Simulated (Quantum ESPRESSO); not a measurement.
Crystal: MgAl2C2.

```
Al Mg C
1.0
     3.37700    0.00000    0.00000
    -1.68850    2.92457    0.00000
     0.00000    0.00000    5.81700
Al Mg C
2 1 2
Direct
  0.66667 0.33333 0.62270
  0.33333 0.66667 0.37730
  0.00000 0.00000 0.00000
  0.66667 0.33333 0.26540
  0.33333 0.66667 0.73460
```

- Program: Quantum ESPRESSO 7.5
- Task: single point
- Functional: PBE
- Potentials or basis: SSSP 1.3 efficiency PBE
- Cutoff: 748 eV
- Density cutoff: 5987 eV
- k mesh: 9 × 9 × 5
- Occupations: fermi-dirac, width 0.05 eV
- Spin: no spin polarisation

On this cell: pressure 3.1 GPa; largest force 3.092 eV/Å; band gap on the k mesh 1.64 eV, indirect (least direct gap 2.58 eV).

The same run follows on a disturbed copy (atoms moved at random, drawn with an rms of 0.05 Å):

```xyz
5
Lattice="3.3770 0.0000 0.0000 -1.6885 2.9246 0.0000 0.0000 0.0000 5.8170" Properties=species:S:1:pos:R:3 pbc="T T T"
Al    1.6509    0.9017    3.6393
Al    0.0148    1.9026    2.1704
Mg    0.0441    0.0651    0.0315
C     1.6640    0.9846    1.5399
C    -0.0210    1.9217    4.2724
```

Task: What does the disturbed cell give?

Result: The energy moves by -9.0 meV/atom; pressure 2.9 GPa; largest force 2.955 eV/Å; band gap on the k mesh 1.55 eV, indirect (least direct gap 2.59 eV).

Forces on the atoms (eV/Å):
```
Al   0.468  0.753  2.818
Al  -0.676  0.475 -2.418
Mg  -0.156 -0.273 -0.271
C    0.417 -0.566  0.672
C   -0.054 -0.390 -0.801
```

Stress tensor (GPa, compression positive):
```
 3.64 -1.49  0.42
-1.49  3.96  1.19
 0.42  1.19  1.15
```

Caveats: an odd mesh through Γ misses points on the zone boundary, where band edges often lie; forces of over 1 eV/Å show positions far from the minimum, so gaps and moduli don't describe the material at rest (some runs).

Run times: of two timed runs behind this (PBE single point; inputs of 5 atoms), the shorter needed 54 s of wall time and the longer 2.6 min, on one thread of Arm Neoverse V1. Launch command: `OMP_NUM_THREADS=1 pw.x -in pw.in > pw.out`. The hosts were shared with other jobs, which can slow a run.
